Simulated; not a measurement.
Start of a relaxation, 1 EtOH a cell, flat, over a top Zr site (ZrO2, Fm-3m (No. 225), (1 1 1) face):

```yaml
crystal:
  lattice:
    - [7.19490, 0.00000, 0.00000]
    - [-3.59745, 6.23097, 0.00000]
    - [0.00000, 0.00000, 27.43107]
  atoms:
    - { symbol: O, position: [0.50000, 0.50000, 0.29164] }
    - { symbol: O, position: [0.50000, 0.00000, 0.29164] }
    - { symbol: O, position: [0.00000, 0.50000, 0.29164] }
    - { symbol: O, position: [0.00000, 0.00000, 0.29164] }
    - { symbol: Zr, position: [0.33333, 0.16667, 0.31841] }
    - { symbol: Zr, position: [0.33333, 0.66667, 0.31841] }
    - { symbol: Zr, position: [0.83333, 0.16667, 0.31841] }
    - { symbol: Zr, position: [0.83333, 0.66667, 0.31841] }
    - { symbol: O, position: [0.66667, 0.33333, 0.34518] }
    - { symbol: O, position: [0.66667, 0.83333, 0.34518] }
    - { symbol: O, position: [0.16667, 0.33333, 0.34518] }
    - { symbol: O, position: [0.16667, 0.83333, 0.34518] }
    - { symbol: O, position: [0.83333, 0.66667, 0.39872] }
    - { symbol: O, position: [0.83333, 0.16667, 0.39872] }
    - { symbol: O, position: [0.33333, 0.66667, 0.39872] }
    - { symbol: O, position: [0.33333, 0.16667, 0.39872] }
    - { symbol: Zr, position: [0.66667, 0.33333, 0.42524] }
    - { symbol: Zr, position: [0.66667, 0.83333, 0.42524] }
    - { symbol: Zr, position: [0.16667, 0.33333, 0.42524] }
    - { symbol: Zr, position: [0.16667, 0.83333, 0.42524] }
    - { symbol: O, position: [0.00000, 0.50000, 0.45245] }
    - { symbol: O, position: [0.00000, 0.00000, 0.45245] }
    - { symbol: O, position: [0.50000, 0.50000, 0.45245] }
    - { symbol: O, position: [0.50000, 0.00000, 0.45245] }
    - { symbol: O, position: [0.16667, 0.83333, 0.50407] }
    - { symbol: O, position: [0.16667, 0.33333, 0.50407] }
    - { symbol: O, position: [0.66667, 0.83333, 0.50407] }
    - { symbol: O, position: [0.66667, 0.33333, 0.50407] }
    - { symbol: Zr, position: [0.00000, 0.50000, 0.53102] }
    - { symbol: Zr, position: [0.00000, 0.00000, 0.53102] }
    - { symbol: Zr, position: [0.50000, 0.50000, 0.53102] }
    - { symbol: Zr, position: [0.50000, 0.00000, 0.53102] }
    - { symbol: O, position: [0.33333, 0.66667, 0.56015] }
    - { symbol: O, position: [0.33333, 0.16667, 0.56015] }
    - { symbol: O, position: [0.83333, 0.66667, 0.56015] }
    - { symbol: O, position: [0.83333, 0.16667, 0.56015] }
    - { symbol: C, position: [0.68835, 0.30237, 0.66327] }
    - { symbol: C, position: [0.52449, 0.06323, 0.66296] }
    - { symbol: O, position: [0.32982, 0.02619, 0.68308] }
    - { symbol: H, position: [0.84318, 0.32924, 0.64824] }
    - { symbol: H, position: [0.71459, 0.36507, 0.70115] }
    - { symbol: H, position: [0.63035, 0.39080, 0.64053] }
    - { symbol: H, position: [0.50000, 0.00000, 0.62504] }
    - { symbol: H, position: [0.58676, 0.97711, 0.68516] }
    - { symbol: H, position: [0.25815, 0.06705, 0.65777] }
```

Theory: DFT PBE+D3(BJ), scalar-relativistic, plane waves, PAW. Plane waves to 420 eV, a k mesh through Γ of 3×3×1 on the computed 45-atom cell and Gaussian smearing (0.05 eV); no spin polarisation. A dipole correction removes the field between periodic images along c.

Atoms 1, 2, 3, 4, 5, 6, 7, 8, 9, 10, 11, 12, 13, 14, 15, 16 (counted from 1) are held. The cell is fixed. Force threshold 0.04 eV/Å.

```
step E − E_final (eV) largest force (eV/Å)
   1             0.221                 1.215
   2             0.140                 0.441
   3             0.102                 0.281
   4             0.069                 0.269
   5             0.040                 0.267
   6             0.019                 0.134
   7             0.013                 0.188
   8             0.007                 0.082
   9             0.005                 0.041
  10             0.003                 0.032
  11             0.002                 0.051
  12             0.001                 0.048
  13             0.001                 0.051
  14             0.000                 0.045
  15             0.000                 0.044
  16             0.000                 0.022
```

Q: What is the final structure?

A:
```xyz
45
Lattice="7.1949 0.0000 0.0000 -3.5975 6.2310 0.0000 0.0000 0.0000 27.4311" Properties=species:S:1:pos:R:3 pbc="T T T"
O     1.7987    3.1155    8.0000
O     3.5975    0.0000    8.0000
O    -1.7987    3.1155    8.0000
O     0.0000    0.0000    8.0000
Zr    1.7987    1.0385    8.7343
Zr    0.0000    4.1540    8.7343
Zr    5.3962    1.0385    8.7343
Zr    3.5975    4.1540    8.7343
O     3.5975    2.0770    9.4687
O     1.7987    5.1925    9.4687
O     0.0000    2.0770    9.4687
O    -1.7987    5.1925    9.4687
O     3.5975    4.1540   10.9373
O     5.3962    1.0385   10.9373
O     0.0000    4.1540   10.9373
O     1.7987    1.0385   10.9373
Zr    3.5959    2.0806   11.6702
Zr    1.8013    5.1895   11.6622
Zr   -0.0018    2.0793   11.6565
Zr   -1.8015    5.1924   11.6713
O    -1.8211    3.1328   12.4484
O    -0.0136   -0.0312   12.4105
O     1.8160    3.1430   12.4141
O     3.6143   -0.0129   12.3780
O    -1.7637    5.2717   13.8447
O     0.0280    2.0546   13.7709
O     1.7642    5.2191   13.8700
O     3.5551    2.0058   13.8349
Zr   -1.7901    3.1129   14.6075
Zr    0.0024    0.0230   14.5668
Zr    1.7797    3.0938   14.5727
Zr    3.6169   -0.0061   14.5374
O    -0.0250    4.0822   15.3533
O     1.7214    1.0983   15.4403
O     3.6190    4.1331   15.3030
O     5.4429    1.0980   15.3567
C     3.9849    1.6558   18.3882
C     3.3613    0.2864   18.1647
O     1.9442    0.3125   18.0947
H     5.0810    1.5847   18.4258
H     3.6276    2.0879   19.3314
H     3.7179    2.3512   17.5784
H     3.7948   -0.1820   17.2470
H     3.6250   -0.3996   18.9823
H     1.7281    0.7401   17.2360
```

The end is the local minimum or symmetric point that this start leads to. The slab is only 7.3 Å thick, so the energy isn't converged with thickness.

The reference crystal is the fluorite-type form of ZrO2, which isn't its usual structure.

Cost: 1 run of about 25 core-minutes, on Intel Xeon 6975P-C (Granite Rapids) (shared hosts).